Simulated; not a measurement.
NaYbSe2:

```xyz
4
Lattice="2.0284 1.1711 6.9240 -2.0284 1.1711 6.9240 0.0000 -2.3422 6.9240" Properties=species:S:1:pos:R:3 pbc="T T T"
Yb    0.0000    0.0000   10.3860
Se    0.0000    0.0000   15.7373
Se    0.0000    0.0000    5.0347
Na    0.0000    0.0000    0.0000
```

| Property | Result |
| --- | --- |
| Program | unnamed code |
| Task | relaxation of cell and atoms |
| Functional | RPBE |
| Potentials or basis | built-in PAW |
| Cutoff | 420 eV (not typed: the program's choice for these potentials) |
| k mesh | 8 × 8 × 8 |
| Occupations | fermi-dirac, width 0.05 eV |
| Spin | collinear spin, ferromagnetic start |
| Starting moments | [1.0, 0.0, 0.0, 0.0] μB |

At the start: volume 24.67 Å³/atom.

Q: Where does the relaxation end?

A: It ends after 6 steps and the volume is 27.04 Å³/atom (+9.6 %); space group R-3m (No. 166, to 0.05 Å); moment 0.60 μB per cell.

The path:
| step | energy change (eV) | largest force (eV/Å) | volume (Å³) |
| --- | --- | --- | --- |
| 1 | 0.0000 | 0.3356 | 98.69 |
| 2 | -0.0558 | 0.5330 | 109.81 |
| 3 | -0.1079 | 0.0633 | 109.97 |
| 4 | -0.1123 | 0.0050 | 108.41 |
| 5 | -0.1124 | 0.0000 | 108.15 |
| 6 | -0.1129 | 0.0000 | 108.15 |

Final structure:
```cif
data_structure
_symmetry_space_group_name_H-M 'P 1'
_symmetry_Int_Tables_number 1
_cell_length_a 7.5024
_cell_length_b 7.5024
_cell_length_c 7.5024
_cell_angle_alpha 32.459
_cell_angle_beta 32.459
_cell_angle_gamma 32.459
_cell_volume 108.15
loop_
_atom_site_label
_atom_site_type_symbol
_atom_site_fract_x
_atom_site_fract_y
_atom_site_fract_z
_atom_site_occupancy
Yb1 Yb 0.50000 0.50000 0.50000 1
Se1 Se 0.75795 0.75795 0.75795 1
Se2 Se 0.24205 0.24205 0.24205 1
Na1 Na 0.00000 0.00000 0.00000 1
```

Caveat: the plane-wave basis is chosen anew once the cell has moved, so the energies of steps on either side of that aren't comparable; without U or exact exchange the f levels are misplaced, which can close gaps and shift moments and volumes; the PAW data sets come from PBE, with cores solved anew for the run's functional, which leaves a small shift of forces and pressure.

The RPBE cell relaxation behind this (4 atoms in its input) took 82 s of wall time on 2 threads of Intel Xeon Platinum 8488C (Sapphire Rapids), with a peak memory of 0.73 GiB. The command was `dft run input.yaml --threads 2 --pin off --max-ram 5632MiB --backend cpu --events-out ev --progress --plain --runs-dir out`. The host was shared, so the time is rough. The program was a development build.
